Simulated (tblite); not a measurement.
## CdCl₂: one setting at a time in tblite

Simulated with tblite 0.8.0. This is a test of settings. The cell began as a measured structure and was relaxed with r2SCAN+rVV10 in plane waves (unnamed code). All runs are without spin polarisation.

The symmetry is R-3m (No. 166, trigonal); a = 3.833 Å, c = 17.462 Å in the conventional setting, 24.68 Å³ an atom. Cd is surrounded by 6 Cl at 2.64 Å; Cl is surrounded by 3 Cd at 2.64 Å.

The base run uses GFN2-xTB on a cluster of 81 atoms.

```python
import json
from ase import Atoms
from ase.build import make_supercell
from ase.units import Bohr, GPa, Hartree
from tblite.interface import Calculator

atoms = Atoms(['Cd', 'Cl', 'Cl'],
              cell=[[1.91643314, 1.10645319, 5.82054406], [-1.91643314, 1.10645319, 5.82054406], [0.0, -2.21290638, 5.82054406]],
              scaled_positions=[[0.0, 0.0, 0.0], [0.251128441, 0.251128441, 0.251128441], [0.748871559, 0.748871559, 0.748871559]],
              pbc=True)
cluster = make_supercell(atoms, [[3, -3, 0], [0, 3, -3], [1, 1, 1]])
calc = Calculator('GFN2-xTB', cluster.numbers, cluster.positions / Bohr, lattice=cluster.cell[:] / Bohr, periodic=cluster.pbc)
calc.set('temperature', 0.02 / Hartree)
calc.set('max-iter', 150)
res = calc.singlepoint()
levels = res.get('orbital-energies') * Hartree
nv = round(res.get('orbital-occupations').sum() / 2)
cells = len(cluster) // len(atoms)
out = {'energy_per_cell': res.get('energy') * Hartree / cells, 'homo': levels[nv - 1], 'lumo': levels[nv],
       'stress': (-res.get('virial') * Hartree / cluster.get_volume() / GPa).tolist(), 'charges': res.get('charges')[:len(atoms)].tolist(), 'electrons': 2 * nv / cells}
json.dump(out, open('results.json', 'w'))
for key, value in out.items():
    print(key, value)
```

Command: `python run.py`. It took 7.2 s on 1 thread of Arm Neoverse V1, with other jobs on the host, peak memory 0.14 GiB.

It converged with a gap of 4.34 eV and a pressure of -1.71 GPa (positive in compression). xTB was fitted to molecules, so gaps, charges and pressures of solids can be far off.

Each further run moved one setting: accuracy (scale of the thresholds); mixer-damping (damping of the charge mixer); max-iter (limit on cycles); cluster (size of the cluster in conventional cells). Changes are from the base run, which isn't itself converged in every setting; energies of another Hamiltonian, functional, basis or charge aren't compared, and those at a high electronic temperature are mostly its entropy term.

```json
{"setting": "accuracy = 0.01", "how it ended": "converged", "gap change (eV)": "0.00", "energy change (meV/atom)": "0.0", "pressure change (GPa)": "0.00", "time (s)": "7.4"}
{"setting": "mixer-damping = 0.1", "how it ended": "converged", "gap change (eV)": "0.00", "energy change (meV/atom)": "0.0", "pressure change (GPa)": "0.00", "time (s)": "8.1"}
{"setting": "accuracy = 10.0", "how it ended": "converged", "gap change (eV)": "0.00", "energy change (meV/atom)": "0.0", "pressure change (GPa)": "0.00", "time (s)": "6.3"}
{"setting": "max-iter = 5 (poor on purpose)", "how it ended": "not converged", "gap change (eV)": "–", "energy change (meV/atom)": "–", "pressure change (GPa)": "–", "time (s)": "6.4"}
{"setting": "cluster = 1x1x1 (poor on purpose)", "how it ended": "converged", "gap change (eV)": "-0.36", "energy change (meV/atom)": "1523.6", "pressure change (GPa)": "13.17", "time (s)": "1.4"}
```

accuracy = 0.01 changes nothing that matters here. mixer-damping = 0.1 changes nothing that matters here. accuracy = 10.0 changes nothing that matters here. With max-iter = 5 the cycle ended unconverged.

The end of the log, shortened, for max-iter = 5:

```
------------------------------------------------------------
  cycle        total energy    energy error   density error
------------------------------------------------------------
      1     -258.9420209397  -2.5907736E+02   6.5821346E-01
      2     -266.2067219403  -7.2647010E+00   5.5486710E-01
      3     -266.4049721056  -1.9825017E-01   3.5144514E-01
      4     -262.6022280050   3.8027441E+00   3.6381834E-01
      5     -266.8992311479  -4.2970031E+00   3.5352587E-02
------------------------------------------------------------
 total:                                   5.661 sec
tblite.exceptions.TBLiteRuntimeError: SCF not converged in 5 cycles
```

Spin-orbit coupling is left out.
